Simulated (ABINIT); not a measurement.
# Pb (Fm-3m) in ABINIT: notebook

One crystal, Pb, is run at these levels: PBE, SOGGA, BLYP, LDA-PZ; tasks: equation of state.

All numbers are computed with ABINIT 10.8.3 (patched build); they aren't measurements. Logs are shortened: lines on timing, memory, paths and dates and some standing lists are left out, and cuts for length are marked. The log counts tension as positive stress, the text compression.

## 1. Starting point

Symmetry: Fm-3m, No. 225, cubic system. Conventional cell: a = 4.950 Å, b = 4.950 Å, c = 4.950 Å, α = 90.00°, β = 90.00°, γ = 90.00°. Pb (site symmetry m-3m) has 12 Pb at 3.50 Å as nearest neighbours.

## 2. Equation of state, PBE

run.abi reads:

```
# Datasets: one volume each
ndtset 7
getwfk -1
scalecart1 3*0.9795861087
scalecart2 3*0.9864848297
scalecart3 3*0.9932883884
scalecart4 3*1.0000000000
scalecart5 3*1.0066227096
scalecart6 3*1.0131594038
scalecart7 3*1.0196128224

# Pseudopotentials
pp_dirpath "./"
pseudos "Pb.GGA_PBE-JTH.xml"

# Structure
acell 3*1.0 Angstrom
rprim
     0.0000000000     2.4750200000     2.4750200000
     2.4750200000     0.0000000000     2.4750200000
     2.4750200000     2.4750200000     0.0000000000
ntypat 1
znucl 82
natom 1
typat 1
xred
     0.0000000000     0.0000000000     0.0000000000

# Plane-wave basis
ecut 23.0
pawecutdg 45.0

# k points
kptopt 1
ngkpt 9 9 9
nshiftk 1
shiftk 0.0 0.0 0.0

# Exchange and correlation
ixc 11

# Bands and occupations
nband 11
occopt 3
tsmear 0.05 eV

# SCF cycle
nstep 100
tolvrs 1.0e-9

# Output
iomode 3
prtwf 1
prtden 0
prteig 0
prtebands 0
enunit 1
```

Potentials or basis: JTH PAW PBE v2.0.

Command:

```console
abinit run.abi > log 2>&1
```

run.abo:

```text
.Version 10.8.3 of ABINIT
 DATASET    1 : space group Fm -3 m (#225); Bravais cF (face-center cubic)
================================================================================
 Values of the parameters that define the memory need for DATASET  1.
     intxc =       0    ionmov =       0      iscf =      17    lmnmax =      18
     lnmax =       6     mgfft =      30  mpssoang =       3    mqgrid =    3001
     natom =       1  nloc_mem =       2    nspden =       1   nspinor =       1
    nsppol =       1      nsym =      48    n1xccc =       1    ntypat =       1
    occopt =       3   xclevel =       2
       mpw =        1026          nfft =       27000          nkpt =          35
 PAW method is used; the additional fine FFT grid is defined by:
   mgfftf=        40    nfftf =     64000
================================================================================
================================================================================
[... 71 lines left out ...]
 DATASET    7 : space group Fm -3 m (#225); Bravais cF (face-center cubic)
================================================================================
 Values of the parameters that define the memory need for DATASET  7.
     intxc =       0    ionmov =       0      iscf =      17    lmnmax =      18
     lnmax =       6     mgfft =      30  mpssoang =       3    mqgrid =    3001
     natom =       1  nloc_mem =       2    nspden =       1   nspinor =       1
    nsppol =       1      nsym =      48    n1xccc =       1    ntypat =       1
    occopt =       3   xclevel =       2
       mpw =        1158          nfft =       27000          nkpt =          35
 PAW method is used; the additional fine FFT grid is defined by:
   mgfftf=        45    nfftf =     91125
================================================================================
================================================================================

--------------------------------------------------------------------------------
------------- Echo of variables that govern the present computation ------------
--------------------------------------------------------------------------------
 -outvars: echo values of preprocessed input variables --------
            acell      1.8897261259E+00  1.8897261259E+00  1.8897261259E+00 Bohr
              amu      2.07200000E+02
             ecut      2.30000000E+01 Hartree
           enunit           1
           getwfk          -1
              ixc          11
           jdtset        1    2    3    4    5    6    7
         kptrlatt        9    0    0      0    9    0      0    0    9
          kptrlen1     5.83146543E+01
          kptrlen2     5.87253344E+01
          kptrlen3     5.91303495E+01
          kptrlen4     5.95298910E+01
          kptrlen5     5.99241402E+01
          kptrlen6     6.03132689E+01
          kptrlen7     6.06974402E+01
            natom           1
            nband          11
           ndtset           7
            ngfft          30      30      30
          ngfftdg1         40      40      40
          ngfftdg2         40      40      40
          ngfftdg3         40      40      40
          ngfftdg4         40      40      40
          ngfftdg5         45      45      45
          ngfftdg6         45      45      45
          ngfftdg7         45      45      45
             nkpt          35
            nstep         100
             nsym          48
           ntypat           1
           occopt           3
        pawecutdg      4.50000000E+01 Hartree
         pawxcdev           0
           prtden           0
        prtebands           0
           prteig           0
            rprim1     0.0000000000E+00  2.4244952108E+00  2.4244952108E+00
                       2.4244952108E+00  0.0000000000E+00  2.4244952108E+00
                       2.4244952108E+00  2.4244952108E+00  0.0000000000E+00
            rprim2     0.0000000000E+00  2.4415696832E+00  2.4415696832E+00
                       2.4415696832E+00  0.0000000000E+00  2.4415696832E+00
                       2.4415696832E+00  2.4415696832E+00  0.0000000000E+00
            rprim3     0.0000000000E+00  2.4584086271E+00  2.4584086271E+00
                       2.4584086271E+00  0.0000000000E+00  2.4584086271E+00
                       2.4584086271E+00  2.4584086271E+00  0.0000000000E+00
            rprim4     0.0000000000E+00  2.4750200000E+00  2.4750200000E+00
                       2.4750200000E+00  0.0000000000E+00  2.4750200000E+00
                       2.4750200000E+00  2.4750200000E+00  0.0000000000E+00
            rprim5     0.0000000000E+00  2.4914113387E+00  2.4914113387E+00
                       2.4914113387E+00  0.0000000000E+00  2.4914113387E+00
                       2.4914113387E+00  2.4914113387E+00  0.0000000000E+00
            rprim6     0.0000000000E+00  2.5075897876E+00  2.5075897876E+00
                       2.5075897876E+00  0.0000000000E+00  2.5075897876E+00
                       2.5075897876E+00  2.5075897876E+00  0.0000000000E+00
            rprim7     0.0000000000E+00  2.5235621277E+00  2.5235621277E+00
                       2.5235621277E+00  0.0000000000E+00  2.5235621277E+00
                       2.5235621277E+00  2.5235621277E+00  0.0000000000E+00
          spgroup         225
           tolvrs      1.00000000E-09
           tsmear      1.83746611E-03 Hartree
            typat      1
           useylm           1
            znucl       82.00000

================================================================================

 chkinp: Checking input parameters for consistency, jdtset=   1.

 chkinp: Checking input parameters for consistency, jdtset=   2.

 chkinp: Checking input parameters for consistency, jdtset=   3.

 chkinp: Checking input parameters for consistency, jdtset=   4.
[... 31 lines left out ...]
 getcut: wavevector=  0.0000  0.0000  0.0000  ngfft=  30  30  30
         ecut(hartree)=     23.000   => boxcut(ratio)=   2.14703

 Fine grid specifications (used for densities):

 getcut: wavevector=  0.0000  0.0000  0.0000  ngfft=  40  40  40
         ecut(hartree)=     45.000   => boxcut(ratio)=   2.04434

--- Pseudopotential description ------------------------------------------------
- pspini: atom type   1  psp file is ./Pb.GGA_PBE-JTH.xml
 Pseudopotential format is: paw10
 basis_size (lnmax)=  6 (lmn_size= 18), orbitals=   0   0   1   1   2   2
 Spheres core radius: rc_sph= 2.40264019
 Shapefunction is BESSEL type: shapef(r,l)=aa(1,l)*jl(q(1,l)*r)+aa(2,l)*jl(q(2,l)*r)
 Radius for shape functions =  2.00872932
 Compensation charge density is not taken into account in XC energy/potential

   3.29629720E+02                                ecore*ucvol(ha*bohr**3)
--------------------------------------------------------------------------------

[... 7 lines left out ...]

     iter   Etot(hartree)      deltaE(h)  residm     nres2
 ETOT  1  -60.131798892586    -6.013E+01 9.547E+00 1.812E+00
 ETOT  2  -61.200397426809    -1.069E+00 3.323E-01 9.386E-01
 ETOT  3  -61.202465204571    -2.068E-03 2.672E-01 2.347E-01
 ETOT  4  -61.202448173751     1.703E-05 3.415E-02 5.604E-02
 ETOT  5  -61.202409065259     3.911E-05 7.700E-03 2.123E-03
 ETOT  6  -61.202410717132    -1.652E-06 6.200E-03 5.608E-04
 ETOT  7  -61.202409962469     7.547E-07 5.956E-03 9.513E-06
 ETOT  8  -61.202410034556    -7.209E-08 6.257E-04 6.060E-07
 ETOT  9  -61.202410039420    -4.864E-09 2.047E-03 4.246E-07
 ETOT 10  -61.202410039262     1.589E-10 1.033E-03 5.875E-10
[... 1139 lines left out ...]
 Cartesian components of stress tensor (hartree/bohr^3)
  sigma(1 1)=  1.14250307E-05  sigma(3 2)=  0.00000000E+00
  sigma(2 2)=  1.14250307E-05  sigma(3 1)=  0.00000000E+00
  sigma(3 3)=  1.14250307E-05  sigma(2 1)=  0.00000000E+00

-Cartesian components of stress tensor (GPa)         [Pressure= -3.3614E-01 GPa]
- sigma(1 1)=  3.36136009E-01  sigma(3 2)=  0.00000000E+00
- sigma(2 2)=  3.36136009E-01  sigma(3 1)=  0.00000000E+00
- sigma(3 3)=  3.36136009E-01  sigma(2 1)=  0.00000000E+00

== END DATASET(S) ==============================================================
================================================================================

 -outvars: echo values of variables after computation  --------
            acell      1.8897261259E+00  1.8897261259E+00  1.8897261259E+00 Bohr
           etotal1    -6.1202410039E+01
           etotal2    -6.1203157545E+01
           etotal3    -6.1203720871E+01
           etotal4    -6.1204120351E+01
           etotal5    -6.1204377388E+01
           etotal6    -6.1204506426E+01
           etotal7    -6.1204522863E+01
            fcart1    -0.0000000000E+00 -0.0000000000E+00 -0.0000000000E+00
            fcart2    -0.0000000000E+00 -0.0000000000E+00 -0.0000000000E+00
            fcart3    -0.0000000000E+00 -0.0000000000E+00 -0.0000000000E+00
            fcart4    -0.0000000000E+00 -0.0000000000E+00 -0.0000000000E+00
            fcart5    -0.0000000000E+00 -0.0000000000E+00 -0.0000000000E+00
            fcart6    -0.0000000000E+00 -0.0000000000E+00 -0.0000000000E+00
            fcart7    -0.0000000000E+00 -0.0000000000E+00 -0.0000000000E+00
            rprim1     0.0000000000E+00  2.4244952108E+00  2.4244952108E+00
                       2.4244952108E+00  0.0000000000E+00  2.4244952108E+00
                       2.4244952108E+00  2.4244952108E+00  0.0000000000E+00
            rprim2     0.0000000000E+00  2.4415696832E+00  2.4415696832E+00
                       2.4415696832E+00  0.0000000000E+00  2.4415696832E+00
                       2.4415696832E+00  2.4415696832E+00  0.0000000000E+00
            rprim3     0.0000000000E+00  2.4584086271E+00  2.4584086271E+00
                       2.4584086271E+00  0.0000000000E+00  2.4584086271E+00
[... 9 lines left out ...]
                       2.5075897876E+00  2.5075897876E+00  0.0000000000E+00
            rprim7     0.0000000000E+00  2.5235621277E+00  2.5235621277E+00
                       2.5235621277E+00  0.0000000000E+00  2.5235621277E+00
                       2.5235621277E+00  2.5235621277E+00  0.0000000000E+00
           strten1    -2.0392115321E-04 -2.0392115321E-04 -2.0392115321E-04
                       0.0000000000E+00  0.0000000000E+00  0.0000000000E+00
           strten2    -1.5646380236E-04 -1.5646380236E-04 -1.5646380236E-04
                       0.0000000000E+00  0.0000000000E+00  0.0000000000E+00
           strten3    -1.1427062463E-04 -1.1427062463E-04 -1.1427062463E-04
                       0.0000000000E+00  0.0000000000E+00  0.0000000000E+00
           strten4    -7.6948188682E-05 -7.6948188682E-05 -7.6948188682E-05
                       0.0000000000E+00  0.0000000000E+00  0.0000000000E+00
           strten5    -4.3873457127E-05 -4.3873457127E-05 -4.3873457127E-05
                       0.0000000000E+00  0.0000000000E+00  0.0000000000E+00
           strten6    -1.4765477872E-05 -1.4765477872E-05 -1.4765477872E-05
                       0.0000000000E+00  0.0000000000E+00  0.0000000000E+00
           strten7     1.1425030726E-05  1.1425030726E-05  1.1425030726E-05
                       0.0000000000E+00  0.0000000000E+00  0.0000000000E+00
 Calculation completed.
```

It took 80 s on 1 thread of Arm Neoverse V1, shared host; peak memory 0.15 GiB.

What came out:

| Item | Value |
| --- | --- |
| Equilibrium volume | 31.93 Å³/atom |
| Bulk modulus | 39 GPa |
| Pressure derivative of the bulk modulus | 5.5 |

Energy against volume, from the lowest point:
| volume (Å³/atom) | energy (meV/atom) |
| --- | --- |
| 28.503 | 57.49 |
| 29.110 | 37.15 |
| 29.716 | 21.82 |
| 30.323 | 10.95 |
| 30.929 | 3.96 |
| 31.535 | 0.45 |
| 32.142 | 0.00 |

Caveat: pressures at fixed basis lie under the slope of the energies.

## 3. Equation of state, SOGGA

run.abi reads:

```
ndtset 7
getwfk -1
scalecart1 3*0.9795861087
scalecart2 3*0.9864848297
scalecart3 3*0.9932883884
scalecart4 3*1.0000000000
scalecart5 3*1.0066227096
scalecart6 3*1.0131594038
scalecart7 3*1.0196128224

pp_dirpath "./"
pseudos "Pb.GGA_PBE-JTH.xml"

acell 3.5002068511 3.5002068511 3.5002068511 Angstrom
rprim
     0.0000000000     0.7071067812     0.7071067812
     0.7071067812     0.0000000000     0.7071067812
     0.7071067812     0.7071067812     0.0000000000
ntypat 1
znucl 82
natom 1
typat 1
xred
     0.0000000000     0.0000000000     0.0000000000

ecut 17.0
pawecutdg 34.0

kptopt 1
ngkpt 9 9 9
nshiftk 1
shiftk 0.0 0.0 0.0

ixc -150130

nband 11
occopt 3
tsmear 0.05 eV

nstep 100
tolvrs 1.0e-9

iomode 3
prtwf 1
prtden 0
prteig 0
prtebands 0
```

Potentials or basis: JTH PAW PBE v2.0.

Command:

```console
abinit run.abi > log 2>&1
```

It took 74 s on 1 thread of Arm Neoverse V1, shared host; peak memory 0.13 GiB.

It converged, with:

- Equilibrium volume: 29.50 Å³/atom (rough: see the caveat)
- Bulk modulus: 56 GPa (rough)

Energy against volume, from the lowest point:
| volume (Å³/atom) | energy (meV/atom) |
| --- | --- |
| 28.503 | 6.18 |
| 29.110 | 0.00 |
| 29.716 | 0.18 |
| 30.323 | 3.28 |
| 30.929 | 9.85 |
| 31.535 | 20.14 |
| 32.142 | 32.34 |

Caveat: the cutoff is too short for stress, so the log's stress isn't used; pressures at fixed basis lie under the slope of the energies; the fit is doubtful: noisy points or a state that changes with volume; the PAW data sets were made with another functional, which shifts forces and pressure a little.

## 4. Equation of state, PBE

run.abi reads:

```
# Datasets: one volume each
ndtset 7
getwfk -1
scalecart1 3*0.9795861087
scalecart2 3*0.9864848297
scalecart3 3*0.9932883884
scalecart4 3*1.0000000000
scalecart5 3*1.0066227096
scalecart6 3*1.0131594038
scalecart7 3*1.0196128224

# Pseudopotentials
pp_dirpath "./"
pseudos "Pb.GGA_PBE-JTH_sp.xml"

# Structure
acell 3*1.0 Angstrom
rprim
     0.0000000000     2.4750200000     2.4750200000
     2.4750200000     0.0000000000     2.4750200000
     2.4750200000     2.4750200000     0.0000000000
ntypat 1
znucl 82
natom 1
typat 1
xred
     0.0000000000     0.0000000000     0.0000000000

# Plane-wave basis
ecut 408.170794 eV
pawecutdg 30.0

# k points
kptopt 1
ngkpt 9 9 9
nshiftk 1
shiftk 0.0 0.0 0.0

# Exchange and correlation
ixc 11

# Bands and occupations
nband 6
occopt 3
tsmear 0.00183747

# SCF cycle
nstep 100
tolvrs 1.0e-9

# Output
iomode 3
prtwf 1
prtden 0
prteig 0
prtebands 0
enunit 2
```

Potentials or basis: JTH PAW PBE v2.0 sp.

Command:

```console
abinit run.abi > log 2>&1
```

It took 26 s on 1 thread of Arm Neoverse V1, shared host; peak memory 0.13 GiB.

It converged, with:

| Quantity | Value |
| --- | --- |
| Equilibrium volume | 31.91 Å³/atom |
| Bulk modulus | 41 GPa |
| Pressure derivative of the bulk modulus | 5.5 |

Energy against volume, from the lowest point:
```tsv
volume (Å³/atom)	energy (meV/atom)
28.503	58.53
29.110	37.72
29.716	22.03
30.323	10.92
30.929	3.86
31.535	0.35
32.142	0.00
```

Caveat: pressures at fixed basis lie under the slope of the energies; this set keeps more shells in the core, which shifts pressures and gaps. Spin-orbit coupling is left out, which matters for the levels of Pb.

## 5. Equation of state, BLYP

Changes to run.abi since step 4:

```diff
@@ -16,7 +16,7 @@
 # Structure
-acell 3*1.0 Angstrom
+acell 3.5002068511 3.5002068511 3.5002068511 Angstrom
 rprim
-     0.0000000000     2.4750200000     2.4750200000
-     2.4750200000     0.0000000000     2.4750200000
-     2.4750200000     2.4750200000     0.0000000000
+     0.0000000000     0.7071067812     0.7071067812
+     0.7071067812     0.0000000000     0.7071067812
+     0.7071067812     0.7071067812     0.0000000000
 ntypat 1
@@ -29,3 +29,3 @@
 # Plane-wave basis
-ecut 408.170794 eV
+ecut 15.0
 pawecutdg 30.0
@@ -39,3 +39,3 @@
 # Exchange and correlation
-ixc 11
+ixc -106131
 
@@ -44,3 +44,3 @@
 occopt 3
-tsmear 0.00183747
+tsmear 0.05 eV
 
@@ -56,2 +56 @@
 prtebands 0
-enunit 2
```

Command:

```console
abinit run.abi > log 2>&1
```

Wall time 32 s (1 thread of Arm Neoverse V1, shared host); peak memory 0.12 GiB.

It converged, with:

```yaml
Equilibrium_volume: "34.83 Å³/atom (rough: see the caveat)"
Bulk_modulus: 30 GPa (rough)
```

Energy against volume, from the lowest point:
```csv
volume (Å³/atom),energy (meV/atom)
28.503,142.44
29.110,106.31
29.716,75.90
30.323,50.58
30.929,29.80
31.535,13.06
32.142,0.00
```

Caveat: pressures at fixed basis lie under the slope of the energies; the minimum lies near or beyond the end of the volumes run; the PAW data sets were made with another functional, which shifts forces and pressure a little; this set keeps more shells in the core, which shifts pressures and gaps. The run has no spin-orbit coupling, so splittings on Pb are missing.

## 6. Equation of state, LDA-PZ

run.abi reads:

```
ndtset 7
getwfk -1
scalecart1 3*0.9795861087
scalecart2 3*0.9864848297
scalecart3 3*0.9932883884
scalecart4 3*1.0000000000
scalecart5 3*1.0066227096
scalecart6 3*1.0131594038
scalecart7 3*1.0196128224

pp_dirpath "./"
pseudos "Pb.LDA_PW-JTH_sp.xml"

acell 3*1.0
rprim
     0.0000000000     4.6771099530     4.6771099530
     4.6771099530     0.0000000000     4.6771099530
     4.6771099530     4.6771099530     0.0000000000
ntypat 1
znucl 82
natom 1
typat 1
xred
     0.0000000000     0.0000000000     0.0000000000

ecut 408.170794 eV
pawecutdg 30.0

kptopt 1
ngkpt 9 9 9
nshiftk 1
shiftk 0.0 0.0 0.0

ixc 2

nband 6
occopt 3
tsmear 0.05 eV

nstep 100
tolvrs 1.0e-9

iomode 3
prtwf 1
prtden 0
prteig 0
prtebands 0
enunit 1
```

Potentials or basis: JTH PAW LDA v2.0 sp.

Command:

```console
abinit run.abi > log 2>&1
```

Wall time 20 s (1 thread of Arm Neoverse V1, shared host); peak memory 0.11 GiB.

The run converged. Its results:

| Property | Result |
| --- | --- |
| Equilibrium volume | 29.09 Å³/atom |
| Bulk modulus | 57 GPa |
| Pressure derivative of the bulk modulus | 5.8 (rough: it moves with the points fitted) |

Energy against volume, from the lowest point:
| volume (Å³/atom) | energy (meV/atom) |
| --- | --- |
| 28.503 | 2.22 |
| 29.110 | 0.00 |
| 29.716 | 2.28 |
| 30.323 | 8.42 |
| 30.929 | 17.92 |
| 31.535 | 30.20 |
| 32.142 | 45.14 |

Caveat: pressures at fixed basis lie under the slope of the energies; this set keeps more shells in the core, which shifts pressures and gaps. The run has no spin-orbit coupling, so splittings on Pb are missing.

## 7. The runs side by side

| level | potentials or basis | cutoff (eV) | fine-grid cutoff | V0 of scaled cells (Å³/atom) | B0 (GPa) |
| --- | --- | --- | --- | --- | --- |
| PBE | JTH PAW PBE v2.0 | 626 | 1224.51 eV | 31.93 | 39 |
| SOGGA | JTH PAW PBE v2.0 | 463 | 925.187 eV | - | - |
| PBE | JTH PAW PBE v2.0 sp | 408 | 816.342 eV | 31.91 | 41 |
| BLYP | JTH PAW PBE v2.0 sp | 408 | 816.342 eV | - | - |
| LDA-PZ | JTH PAW LDA v2.0 sp | 408 | 816.342 eV | 29.09 | 57 |

Alike in all rows: task equation of state; no spin polarisation; cell as given; k mesh 9 × 9 × 9; smearing fermi-dirac 0.05 eV.

Caveats: pressures at fixed basis lie under the slope of the energies; this set keeps more shells in the core, which shifts pressures and gaps (some runs); the PAW data sets were made with another functional, which shifts forces and pressure a little (some runs); the fit is doubtful: noisy points or a state that changes with volume (some runs); the minimum lies near or beyond the end of the volumes run (some runs).

Total energies depend on the potentials used, so only differences within one code and one set of settings carry meaning.

## 8. How close it comes

Step 2. The cell as given is a measured one (30.32 Å³/atom); PBE puts the equilibrium volume +5.3 % from it, thermal expansion not counted.

Step 4. The cell as given is a measured one (30.32 Å³/atom); PBE puts the equilibrium volume +5.2 % from it, thermal expansion not counted.

Step 6. The cell as given is a measured one (30.32 Å³/atom); LDA-PZ puts the equilibrium volume -4.1 % from it, thermal expansion not counted.
